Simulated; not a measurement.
**GaSb with a defect (Se on an Sb site): a single-point run**

The task is a single point on GaSb with a defect (Se on an Sb site) that gives the gradients at the nuclei.

The COD entry's cell or inner coordinates are ideal or old and differ from later refinements, so a difference from it is no clean test against experiment.

Program: an electronic-structure code. Level of theory: DFT, PBE, plane-wave PAW, default files, scalar-relativistic. These are calculated values, not measurements.

### Step 1. The system as given

The structure is cubic, space group F-43m (No. 216). The conventional cell has a = 18.354 Å, b = 18.354 Å, c = 18.354 Å, α = 90.00°, β = 90.00°, γ = 90.00°. Ga (site symmetry 3m) is surrounded by 1 Se at 2.65 Å and 3 Sb at 2.65 Å. Ga (site symmetry 2mm) is surrounded by 4 Sb at 2.65 Å. Around Ga (site symmetry m) lie 4 Sb at 2.65 Å. Around Ga (site symmetry -43m) lie 4 Sb at 2.65 Å. Ga (site symmetry 3m) is surrounded by 4 Sb at 2.65 Å. Around Se (site symmetry -43m) lie 4 Ga at 2.65 Å. Around Sb (site symmetry m) lie 4 Ga at 2.65 Å. Around Sb (site symmetry 3m) lie 4 Ga at 2.65 Å. Only part of the 10 independent sites is listed.

The input asks for a charge of +1 e on the cell.

As a file:

```cif
data_structure
_symmetry_space_group_name_H-M 'P 1'
_symmetry_Int_Tables_number 1
_cell_length_a 12.9782
_cell_length_b 12.9782
_cell_length_c 12.9782
_cell_angle_alpha 60.000
_cell_angle_beta 60.000
_cell_angle_gamma 60.000
_cell_volume 1545.72
loop_
_atom_site_label
_atom_site_type_symbol
_atom_site_fract_x
_atom_site_fract_y
_atom_site_fract_z
_atom_site_occupancy
Ga1 Ga 0.00000 0.00000 0.00000 1
Ga2 Ga 0.00000 0.00000 0.33333 1
Ga3 Ga 0.00000 0.00000 0.66667 1
Ga4 Ga 0.00000 0.33333 0.00000 1
Ga5 Ga 0.00000 0.33333 0.33333 1
Ga6 Ga 0.00000 0.33333 0.66667 1
Ga7 Ga 0.00000 0.66667 0.00000 1
Ga8 Ga 0.00000 0.66667 0.33333 1
Ga9 Ga 0.00000 0.66667 0.66667 1
Ga10 Ga 0.33333 0.00000 0.00000 1
Ga11 Ga 0.33333 0.00000 0.33333 1
Ga12 Ga 0.33333 0.00000 0.66667 1
Ga13 Ga 0.33333 0.33333 0.00000 1
Ga14 Ga 0.33333 0.33333 0.33333 1
Ga15 Ga 0.33333 0.33333 0.66667 1
Ga16 Ga 0.33333 0.66667 0.00000 1
Ga17 Ga 0.33333 0.66667 0.33333 1
Ga18 Ga 0.33333 0.66667 0.66667 1
Ga19 Ga 0.66667 0.00000 0.00000 1
Ga20 Ga 0.66667 0.00000 0.33333 1
Ga21 Ga 0.66667 0.00000 0.66667 1
Ga22 Ga 0.66667 0.33333 0.00000 1
Ga23 Ga 0.66667 0.33333 0.33333 1
Ga24 Ga 0.66667 0.33333 0.66667 1
Ga25 Ga 0.66667 0.66667 0.00000 1
Ga26 Ga 0.66667 0.66667 0.33333 1
Ga27 Ga 0.66667 0.66667 0.66667 1
Se1 Se 0.08333 0.08333 0.08333 1
Sb1 Sb 0.08333 0.08333 0.41667 1
Sb2 Sb 0.08333 0.08333 0.75000 1
Sb3 Sb 0.08333 0.41667 0.08333 1
Sb4 Sb 0.08333 0.41667 0.41667 1
Sb5 Sb 0.08333 0.41667 0.75000 1
Sb6 Sb 0.08333 0.75000 0.08333 1
Sb7 Sb 0.08333 0.75000 0.41667 1
Sb8 Sb 0.08333 0.75000 0.75000 1
Sb9 Sb 0.41667 0.08333 0.08333 1
Sb10 Sb 0.41667 0.08333 0.41667 1
Sb11 Sb 0.41667 0.08333 0.75000 1
Sb12 Sb 0.41667 0.41667 0.08333 1
Sb13 Sb 0.41667 0.41667 0.41667 1
Sb14 Sb 0.41667 0.41667 0.75000 1
Sb15 Sb 0.41667 0.75000 0.08333 1
Sb16 Sb 0.41667 0.75000 0.41667 1
Sb17 Sb 0.41667 0.75000 0.75000 1
Sb18 Sb 0.75000 0.08333 0.08333 1
Sb19 Sb 0.75000 0.08333 0.41667 1
Sb20 Sb 0.75000 0.08333 0.75000 1
Sb21 Sb 0.75000 0.41667 0.08333 1
Sb22 Sb 0.75000 0.41667 0.41667 1
Sb23 Sb 0.75000 0.41667 0.75000 1
Sb24 Sb 0.75000 0.75000 0.08333 1
Sb25 Sb 0.75000 0.75000 0.41667 1
Sb26 Sb 0.75000 0.75000 0.75000 1
```

### Step 2. The calculation

input.yaml reads:

```yaml
crystal:
  lattice:
    - [0.0, 9.177, 9.177]
    - [9.177, 0.0, 9.177]
    - [9.177, 9.177, 0.0]
  atoms:
    - { symbol: Ga, position: [0.0, 0.0, 0.0] }
    - { symbol: Ga, position: [0.0, 0.0, 0.3333333333] }
    - { symbol: Ga, position: [0.0, 0.0, 0.6666666667] }
    - { symbol: Ga, position: [0.0, 0.3333333333, 0.0] }
    - { symbol: Ga, position: [0.0, 0.3333333333, 0.3333333333] }
    - { symbol: Ga, position: [0.0, 0.3333333333, 0.6666666667] }
    - { symbol: Ga, position: [0.0, 0.6666666667, 0.0] }
    - { symbol: Ga, position: [0.0, 0.6666666667, 0.3333333333] }
    - { symbol: Ga, position: [0.0, 0.6666666667, 0.6666666667] }
    - { symbol: Ga, position: [0.3333333333, 0.0, 0.0] }
    - { symbol: Ga, position: [0.3333333333, 0.0, 0.3333333333] }
    - { symbol: Ga, position: [0.3333333333, 0.0, 0.6666666667] }
    - { symbol: Ga, position: [0.3333333333, 0.3333333333, 0.0] }
    - { symbol: Ga, position: [0.3333333333, 0.3333333333, 0.3333333333] }
    - { symbol: Ga, position: [0.3333333333, 0.3333333333, 0.6666666667] }
    - { symbol: Ga, position: [0.3333333333, 0.6666666667, 0.0] }
    - { symbol: Ga, position: [0.3333333333, 0.6666666667, 0.3333333333] }
    - { symbol: Ga, position: [0.3333333333, 0.6666666667, 0.6666666667] }
    - { symbol: Ga, position: [0.6666666667, 0.0, 0.0] }
    - { symbol: Ga, position: [0.6666666667, 0.0, 0.3333333333] }
    - { symbol: Ga, position: [0.6666666667, 0.0, 0.6666666667] }
    - { symbol: Ga, position: [0.6666666667, 0.3333333333, 0.0] }
    - { symbol: Ga, position: [0.6666666667, 0.3333333333, 0.3333333333] }
    - { symbol: Ga, position: [0.6666666667, 0.3333333333, 0.6666666667] }
    - { symbol: Ga, position: [0.6666666667, 0.6666666667, 0.0] }
    - { symbol: Ga, position: [0.6666666667, 0.6666666667, 0.3333333333] }
    - { symbol: Ga, position: [0.6666666667, 0.6666666667, 0.6666666667] }
    - { symbol: Se, position: [0.0833333333, 0.0833333333, 0.0833333333] }
    - { symbol: Sb, position: [0.0833333333, 0.0833333333, 0.4166666667] }
    - { symbol: Sb, position: [0.0833333333, 0.0833333333, 0.75] }
    - { symbol: Sb, position: [0.0833333333, 0.4166666667, 0.0833333333] }
    - { symbol: Sb, position: [0.0833333333, 0.4166666667, 0.4166666667] }
    - { symbol: Sb, position: [0.0833333333, 0.4166666667, 0.75] }
    - { symbol: Sb, position: [0.0833333333, 0.75, 0.0833333333] }
    - { symbol: Sb, position: [0.0833333333, 0.75, 0.4166666667] }
    - { symbol: Sb, position: [0.0833333333, 0.75, 0.75] }
    - { symbol: Sb, position: [0.4166666667, 0.0833333333, 0.0833333333] }
    - { symbol: Sb, position: [0.4166666667, 0.0833333333, 0.4166666667] }
    - { symbol: Sb, position: [0.4166666667, 0.0833333333, 0.75] }
    - { symbol: Sb, position: [0.4166666667, 0.4166666667, 0.0833333333] }
    - { symbol: Sb, position: [0.4166666667, 0.4166666667, 0.4166666667] }
    - { symbol: Sb, position: [0.4166666667, 0.4166666667, 0.75] }
    - { symbol: Sb, position: [0.4166666667, 0.75, 0.0833333333] }
    - { symbol: Sb, position: [0.4166666667, 0.75, 0.4166666667] }
    - { symbol: Sb, position: [0.4166666667, 0.75, 0.75] }
    - { symbol: Sb, position: [0.75, 0.0833333333, 0.0833333333] }
    - { symbol: Sb, position: [0.75, 0.0833333333, 0.4166666667] }
    - { symbol: Sb, position: [0.75, 0.0833333333, 0.75] }
    - { symbol: Sb, position: [0.75, 0.4166666667, 0.0833333333] }
    - { symbol: Sb, position: [0.75, 0.4166666667, 0.4166666667] }
    - { symbol: Sb, position: [0.75, 0.4166666667, 0.75] }
    - { symbol: Sb, position: [0.75, 0.75, 0.0833333333] }
    - { symbol: Sb, position: [0.75, 0.75, 0.4166666667] }
    - { symbol: Sb, position: [0.75, 0.75, 0.75] }
total_charge: 1
kpoints:
  mp_grid: { grid: [2, 2, 2] }
scf:
  occupations: { method: fermi_dirac, width: 0.01 }
  max_iter: 75
hamiltonian:
  xc: pbe
  pseudopotentials: { kind: paw }
output:
  forces: true
  stress: true
  populations: true
  efg:
    quadrupole_moments_barn: { Ga: 0.107, Sb: -0.543 }
    contact_densities: true
basis:
  ecutwfc: 30
```

The run is started by

```console
> dft run input.yaml --threads 4 --pin off --max-ram 8192MiB --backend cpu --events-out ev --progress --plain --runs-dir out
```

Q: Will this input give a usable result? If not, why, and what should change?

The program finished normally, with warnings (cutoff below recommended, gradients without spin orbit). It gives a pressure of -1736 GPa and a largest force of 8.0 eV/Å, which is large.

Look at the input: basis.ecutwfc is 30. With so few plane waves the basis is incomplete by a wide margin. The potentials' recommended cutoff is 420 eV.

To check: delete basis.ecutwfc (the default then holds).

Of two timed runs behind this (inputs of 54 atoms), the shorter took 15 s of wall time and the longer 2.1 min, on 4 threads of Arm Neoverse V1. The hosts were shared, so the times are rough. The program was a development build.
